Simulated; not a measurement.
Input for the program (plane-wave DFT, PAW):

```yaml
crystal:
  lattice:
    - [3.6603578322, 0.0, 0.0]
    - [0.0, 4.0887524747, 0.0]
    - [0.0, 0.0, 8.7093819257]
  atoms:
    - { symbol: In, position: [0.5, 0.5, 0.8841197554] }
    - { symbol: In, position: [0.0, 0.0, 0.1158802446] }
    - { symbol: Br, position: [0.0, 0.5, 0.65862309] }
    - { symbol: Br, position: [0.5, 0.0, 0.34137691] }
    - { symbol: O, position: [0.0, 0.5, 0.0377666757] }
    - { symbol: O, position: [0.5, 0.0, 0.9622333243] }
basis:
  ecutwfc: 420
kpoints:
  mp_grid: { grid: [8, 8, 4] }
  band_path:
    path:
      - [[0.0, 0.0, 0.0], [0.5, 0.0, 0.0], [0.5, 0.5, 0.0], [0.0, 0.5, 0.0], [0.0, 0.0, 0.0], [0.0, 0.0, 0.5], [0.5, 0.0, 0.5], [0.5, 0.5, 0.5], [0.0, 0.5, 0.5], [0.0, 0.0, 0.5]]
      - [[0.5, 0.0, 0.0], [0.5, 0.0, 0.5]]
      - [[0.0, 0.5, 0.0], [0.0, 0.5, 0.5]]
      - [[0.5, 0.5, 0.0], [0.5, 0.5, 0.5]]
    npoints: 10
hamiltonian:
  xc: pbe
  dispersion: d3bj
scf:
  occupations: { method: gaussian, width: 0.02 }
output:
  forces: true
  stress: true
  eigenvalues: true
  populations: true
  dos: { projected: true, de: 0.02 }
  bader: false
  write_density: true
  write_potential: true
  elf: true
  volumetric_format: npy
magnetization:
  noncollinear: true
  spin_orbit: true
```

Run as
```bash
dft run input.yaml --threads 1 --pin off --max-ram 2560MiB --backend cpu --events-out ev --progress --plain --runs-dir out
```

All numbers below come from an electronic-structure code, DFT PBE+D3(BJ), spin-orbit coupling, plane waves, PAW.

Abridged output:

```
Pseudopotentials: kind: paw_fr
Pseudopotential: In, paw_fr, valence charge 13, recommended cutoff 420 eV (normal)#standard-fr
Pseudopotential: Br, paw_fr, valence charge 7, recommended cutoff 420 eV (normal)#standard-fr
Pseudopotential: O, paw_fr, valence charge 6, recommended cutoff 420 eV (normal)#standard-fr
Functional definition: PBE
non-collinear run that drives no moment, with spin-orbit: no starting moment large enough to seed its density (crystal.atoms[].spin), no starting occupations that ask for one, no magnetisation constraint and no magnetic field, so the semilocal B_xc is pinned to zero
Crystal: 6 atoms, lattice volume = 130.347 Å³
Basis set: ecut = 420 eV, 2509 PW (Γ), exchange–correlation on 50×60×120 points (8 copies of the dense FFT grid, shifted against one another)
Bands: 64, of which v1, the nominal top of the filled ones, is band 52 counted from 1 (51 counted from 0)
Symmetry: 8 space group operations + 8 with time reversal
Magnetic group: BNS 59.406 (UNI 504), of the structure as read, at distance tolerance 5.1e-5 Å
k-points: 75 of 256
Projection manifold: j_resolved (fully-relativistic pseudo-atomic orbitals)
Initial density: superposition of atomic densities (chi_scale 0.1, normalization cell, long waves kept (reshape's long-wave potential 0.31 eV rms))
Initial wavefunctions: pseudopotential atomic-orbital guess
Functional: x = pbe(κ = 0.804, μ = 0.21951497), c = pbe(β = 0.06672455)
SCF iter   1: F=—  HF=-17906.763231 eV  |F-HF|=—  |Δ(HF+E_count)|=         —  Δρ=5.37e-2  dr2=6.49e0  dr2_m=0.00e0 (ungated) ethr=3.10e-3  |M|=0.00e0 ∫|m|=0.00e0 μB  |m|>n=0.0e0 m-floor=0.0e0 τ_xc=0.0e0  β_m=0.30  ⟨swp⟩=8.2  Hψ=12704  notcnv=0  defer=26
spin=Noncollinear: Resta preconditioning applied to the charge; magnetization (m_x, m_y, m_z) channels mix plain (no charge-response kernel on spin).
SCF iter   2: F=—  HF=-17905.684549 eV  |F-HF|=—  |Δ(HF+E_count)|=    1.08e0  Δρ=3.24e-2  dr2=1.57e0  dr2_m=0.00e0 (ungated) ethr=3.10e-3  |M|=0.00e0 ∫|m|=0.00e0 μB  |m|>n=0.0e0 m-floor=0.0e0 τ_xc=0.0e0  β_m=0.45  ⟨swp⟩=3.5  Hψ=4932  notcnv=0  defer=492
SCF iter   3: F=—  HF=-17905.302191 eV  |F-HF|=—  |Δ(HF+E_count)|=   3.82e-1  Δρ=1.00e-2  dr2=1.52e-1  dr2_m=0.00e0 (ungated) ethr=3.02e-3  |M|=0.00e0 ∫|m|=0.00e0 μB  |m|>n=0.0e0 m-floor=0.0e0 τ_xc=0.0e0  β_m=0.52  ⟨swp⟩=3.4  Hψ=4768  notcnv=0  defer=492
SCF iter   4: F=—  HF=-17905.266960 eV  |F-HF|=—  |Δ(HF+E_count)|=   3.52e-2  Δρ=3.81e-3  dr2=1.47e-2  dr2_m=0.00e0 (ungated) ethr=2.92e-4  |M|=0.00e0 ∫|m|=0.00e0 μB  |m|>n=0.0e0 m-floor=0.0e0 τ_xc=0.0e0  β_m=0.58  ⟨swp⟩=3.1  Hψ=4013  notcnv=0  defer=492
SCF iter   5: F=—  HF=-17905.269212 eV  |F-HF|=—  |Δ(HF+E_count)|=   2.25e-3  Δρ=1.05e-3  dr2=1.80e-3  dr2_m=0.00e0 (ungated) ethr=2.82e-5  |M|=0.00e0 ∫|m|=0.00e0 μB  |m|>n=0.0e0 m-floor=0.0e0 τ_xc=0.0e0  β_m=0.79  ⟨swp⟩=2.0  Hψ=3516  notcnv=0  defer=492
SCF iter   6: F=—  HF=-17905.271048 eV  |F-HF|=—  |Δ(HF+E_count)|=   1.84e-3  Δρ=2.99e-4  dr2=1.14e-4  dr2_m=0.00e0 (ungated) ethr=3.45e-6  |M|=0.00e0 ∫|m|=0.00e0 μB  |m|>n=0.0e0 m-floor=0.0e0 τ_xc=0.0e0  β_m=0.84  ⟨swp⟩=2.0  Hψ=3269  notcnv=0  defer=492
SCF iter   7: F=—  HF=-17905.271199 eV  |F-HF|=—  |Δ(HF+E_count)|=   1.51e-4  Δρ=6.76e-5  dr2=7.11e-6  dr2_m=0.00e0 (ungated) ethr=2.19e-7  |M|=0.00e0 ∫|m|=0.00e0 μB  |m|>n=0.0e0 m-floor=0.0e0 τ_xc=0.0e0  β_m=0.92  ⟨swp⟩=2.8  Hψ=3890  notcnv=0  defer=492
SCF iter   8: F=—  HF=-17905.271174 eV  |F-HF|=—  |Δ(HF+E_count)|=   2.44e-5  Δρ=1.42e-5  dr2=3.55e-7  dr2_m=0.00e0 (ungated) ethr=1.37e-8  |M|=0.00e0 ∫|m|=0.00e0 μB  |m|>n=0.0e0 m-floor=0.0e0 τ_xc=0.0e0  β_m=0.96  ⟨swp⟩=2.1  Hψ=3960  notcnv=0  defer=492
SCF iter   9: F=-17905.271175 eV  HF=-17905.271175 eV  |F-HF|=2.52e-8  |Δ(HF+E_count)|=   9.40e-7  Δρ=2.99e-6  dr2=2.87e-8  dr2_m=0.00e0 (ungated) ethr=1.92e-10  |M|=0.00e0 ∫|m|=0.00e0 μB  |m|>n=0.0e0 m-floor=0.0e0 τ_xc=0.0e0  ⟨swp⟩=20.5  Hψ=22420  notcnv=0
SCF 1 converged in 9 iterations: F = -17905.271175 eV  dr2 = 2.87e-8
SCF converged after 9 iterations
Magnetization: |M| = 0.0000 μB, M = (+0.0000, +0.0000, +0.0000) μB
Absolute magnetization: 0.0000 μB (∫|m|)
  site 0: m = (+0.0000, +0.0000, +0.0000) μB, |m| = 0.0000 μB  (R = 0.89 Å)
  site 1: m = (+0.0000, +0.0000, +0.0000) μB, |m| = 0.0000 μB  (R = 0.89 Å)
  site 2: m = (+0.0000, +0.0000, +0.0000) μB, |m| = 0.0000 μB  (R = 1.11 Å)
  site 3: m = (+0.0000, +0.0000, +0.0000) μB, |m| = 0.0000 μB  (R = 1.11 Å)
  site 4: m = (+0.0000, +0.0000, +0.0000) μB, |m| = 0.0000 μB  (R = 0.89 Å)
  site 5: m = (+0.0000, +0.0000, +0.0000) μB, |m| = 0.0000 μB  (R = 0.89 Å)
Free energy (F): -17905.271175 eV
Harris-Foulkes:  -17905.271175 eV  (|F-HF|=2.52e-8)
Internal energy: -17905.271175 eV  (E = F + TS)
E sigma→0 (E₀):  -17905.271175 eV
Fermi energy:    5.525470 eV
--- Per-component energies (eV) ---
  E_band       = -186.416274
  E_kinetic    = 1105.291101
  E_local      = -5970.988017  (includes V_loc(G=0)·N_el)
  E_nonlocal   = 978.461713
  E_hartree    = 2503.887607
  E_xc         = -1103.170957
  E_vxc        = -589.510738  (∫ρ·V_xc dr)
  E_paw        = -13134.895251  (= ΣΔE_a)
  E_vpaw       = -717.457458  (= ΣTr[D̂ρ^β])
  E_aug_tail   = 0.004840  (compensation charges beyond the density's cutoff)
  E_ewald      = -2282.561217
  E_disp       = -1.300995  (pairwise vdW)
  E_smearing   =  0.000000  (= −TS)
--- Forces (eV/Å), atoms counted from 1 ---
  atom   1  In     0.00000000     0.00000000     0.00682621
  atom   2  In     0.00000000     0.00000000    -0.00682621
  atom   3  Br     0.00000000     0.00000000    -0.00341426
  atom   4  Br     0.00000000     0.00000000     0.00341426
  atom   5  O      0.00000000     0.00000000     0.00142622
  atom   6  O      0.00000000     0.00000000    -0.00142622
--- Stress (GPa, compression-positive) ---
       -0.011138       0.000000       0.000000
        0.000000      -0.015622       0.000000
        0.000000       0.000000       0.002126
  P = ⅓ Tr σ = -0.0082 GPa (-0.082 kbar)
--- Band table (eV; the first three rows and the last of 75) ---
  k-point 0: bands = ["-13.0293", "-13.0293", "-12.2792", "-12.2792", "-9.3080", "-9.3080", "-9.0051", "-9.0051", "-8.7731", "-8.7731", "-8.7061", "-8.7061", "-8.6001", "-8.6001", "-8.2841", "-8.2841", "-7.9880", "-7.9880", "-7.9039", "-7.9039", "-7.8477", "-7.8477", "-7.7131", "-7.7131", "-7.6623", "-7.6623", "-6.7370", "-6.7370", "0.1313", "0.1313", "0.6640", "0.6640", "1.3308", "1.3308", "1.7074", "1.7074", "2.9923", "2.9923", "3.3611", "3.3611", "3.7188", "3.7188", "3.8231", "3.8231", "3.9216", "3.9216", "4.2280", "4.2280", "4.2631", "4.2631", "4.4371", "4.4371", "6.5010", "6.5010", "9.0305", "9.0305", "10.7281", "10.7281", "10.9004", "10.9004", "12.8096", "12.8096", "12.8987", "12.8987" ...
  k-point 1: bands = ["-13.0292", "-13.0292", "-12.2792", "-12.2792", "-9.2754", "-9.2754", "-9.0637", "-9.0637", "-8.7731", "-8.7731", "-8.7077", "-8.7077", "-8.5783", "-8.5783", "-8.2863", "-8.2863", "-7.9859", "-7.9859", "-7.9039", "-7.9039", "-7.8476", "-7.8476", "-7.7132", "-7.7132", "-7.6469", "-7.6469", "-6.7444", "-6.7444", "0.0063", "0.0063", "0.6660", "0.6660", "1.6057", "1.6057", "1.7324", "1.7324", "2.9757", "2.9757", "3.3586", "3.3586", "3.5163", "3.5163", "3.7802", "3.7802", "3.8823", "3.8823", "4.1661", "4.1661", "4.2152", "4.2152", "4.5006", "4.5006", "6.8647", "6.8647", "8.8331", "8.8331", "10.5799", "10.5799", "10.9923", "10.9923", "12.3701", "12.3701", "13.2315", "13.2315" ...
  k-point 2: bands = ["-13.0291", "-13.0291", "-12.2793", "-12.2793", "-9.2062", "-9.2062", "-9.1559", "-9.1559", "-8.7731", "-8.7731", "-8.7087", "-8.7087", "-8.5603", "-8.5603", "-8.2884", "-8.2884", "-7.9840", "-7.9840", "-7.9040", "-7.9040", "-7.8476", "-7.8476", "-7.7133", "-7.7133", "-7.6312", "-7.6312", "-6.7521", "-6.7521", "-0.0917", "-0.0917", "0.6682", "0.6682", "1.6997", "1.6997", "1.9928", "1.9928", "2.9573", "2.9573", "3.1785", "3.1785", "3.3611", "3.3611", "3.6976", "3.6976", "3.9093", "3.9093", "4.1398", "4.1398", "4.2046", "4.2046", "4.5499", "4.5499", "7.2760", "7.2760", "8.5431", "8.5431", "10.5024", "10.5024", "11.0338", "11.0338", "12.2098", "12.2098", "13.1192", "13.119 ...
  k-point 74: bands = ["-12.3555", "-12.3555", "-12.3555", "-12.3555", "-9.1156", "-9.1156", "-9.1156", "-9.1156", "-8.6423", "-8.6423", "-8.6423", "-8.6423", "-8.3140", "-8.3140", "-8.3140", "-8.3140", "-7.8463", "-7.8463", "-7.8463", "-7.8463", "-7.6960", "-7.6960", "-7.6960", "-7.6960", "-7.2365", "-7.2365", "-7.2365", "-7.2365", "-1.0951", "-1.0951", "-1.0951", "-1.0951", "1.4868", "1.4868", "1.4868", "1.4868", "1.7696", "1.7696", "1.7696", "1.7696", "3.4019", "3.4019", "3.4019", "3.4019", "3.7828", "3.7828", "3.7828", "3.7828", "4.2011", "4.2011", "4.2011", "4.2011", "8.9319", "8.9319", "8.9319", "8.9319", "10.8757", "10.8757", "10.8757", "10.8757", "12.2248", "12.2248", "12.2248", "12. ...
--- Löwdin populations: 6 sites ---
  site symbol q [e]
     0     In     12.0688
     1     In     12.0688
     2     Br      7.0962
     3     Br      7.0962
     4      O      6.7516
     5      O      6.7516
  spilling = 0.003210 (of n_electrons = 52.000000)
```

Self-consistency was reached.

The run took 5.3 min on 1 thread of Intel(R) Xeon(R) Platinum 8259CL CPU @ 2.50GHz (Skylake/Cascade Lake), on a shared host, peak memory 1.6 GiB.